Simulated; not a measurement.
COS in its lowest state found on the top face of a (111) slab of TaN (Fm-3m (No. 225)), 6 planes, outer planes N (top) and Ta (bottom); 1 a cell of 33.31 Å², its atoms last:

```xyz
27
Lattice="6.2015 0.0000 0.0000 -3.1007 5.3706 0.0000 0.0000 0.0000 25.1049" Properties=species:S:1:pos:R:3 pbc="T T T"
Ta    0.0000    1.7902    8.0000
Ta   -1.5504    4.4755    8.0000
Ta    3.1007    1.7902    8.0000
Ta    1.5504    4.4755    8.0000
N     1.5504    0.8951    9.2659
N     0.0000    3.5804    9.2659
N     4.6511    0.8951    9.2659
N     3.1007    3.5804    9.2659
Ta    1.5504    2.6853   10.5317
Ta    3.1007    0.0000   10.5317
Ta   -1.5504    2.6853   10.5317
Ta    0.0000    0.0000   10.5317
N     3.2071    1.7291   11.8051
N     1.4464    4.5382   11.7982
N    -0.1065    1.8491   11.7981
N    -1.4552    4.4202   11.7992
Ta    3.0175    3.6180   12.9750
Ta    4.5848    0.9331   13.4047
Ta   -0.0655    3.6180   13.3910
Ta    1.4763    0.9479   12.9731
N    -1.6142    2.7272   14.1567
N    -0.0248    0.0141   14.0314
N     1.5171    2.7045   14.0543
N     3.0326    0.0340   14.1566
O    -2.0693    4.7721   17.0168
C    -3.0763    5.3576   17.0971
S    -4.4281    6.1436   17.2057
```

Level of theory: DFT PBE+D3(BJ), scalar-relativistic, plane waves, PAW. Cutoff 420 eV; k points 4×4×1 on the computed 27-atom cell (Γ-centred); Gaussian smearing, width 0.10 eV; no spin polarisation. The cell repeats along c with a dipole correction in the vacuum.

The clean top face has a work function of 5.60 eV. Adsorption changes the slab's dipole along +c by Δp = +0.0494 e·Å a cell (+0.24 D an adsorbate).

Task: What change of work function does the Helmholtz equation give?

Result: A sheet of dipoles makes a step in an electron's potential energy of −e·Δp/(ε0·A), and e/ε0 = 180.95 eV·Å for Δp in e·Å: −180.95 × (0.0494)/33.31 = -0.27 eV. This is the change of φ(top) − φ(bottom). If the bottom face is unmoved, φ(top) becomes 5.33 eV.

Task: How does that compare with the calculation?

Result: φ(top) changes by -0.26 eV and φ(bottom) by +0.01 eV, so their difference changes by -0.27 eV. The bottom face hardly moves.

Task: What does the sign say about the electrons?

Result: The change of dipole points out of the surface, so the work function falls. The molecule's own dipole can set this sign. Δp also holds the adsorbate's own dipole and the moves of the surface atoms, so it isn't a charge transfer alone.

Spin-orbit coupling is left out, which matters for the bands of heavy elements.

The reference crystal is the rock-salt form of TaN, which isn't its usual structure.

Wall times, where recorded: PBE+D3(BJ) cell relaxation (2 atoms), 6.8 s; PBE+D3(BJ) single point (3 runs, 3 to 27 atoms), 3.6 to 46 s each; PBE+D3(BJ) relaxation (4 runs, 3 to 27 atoms), 15 s to 12 min each. They ran on 4 threads of Arm Neoverse V1. Launch command of the longest: `dft run input.yaml --threads 4 --pin off --max-ram 10240MiB --backend cpu --events-out ev --progress --plain --runs-dir out`. The times give a sense of scale, and aren't a controlled comparison. The hosts were shared with other jobs. The program was a development build.
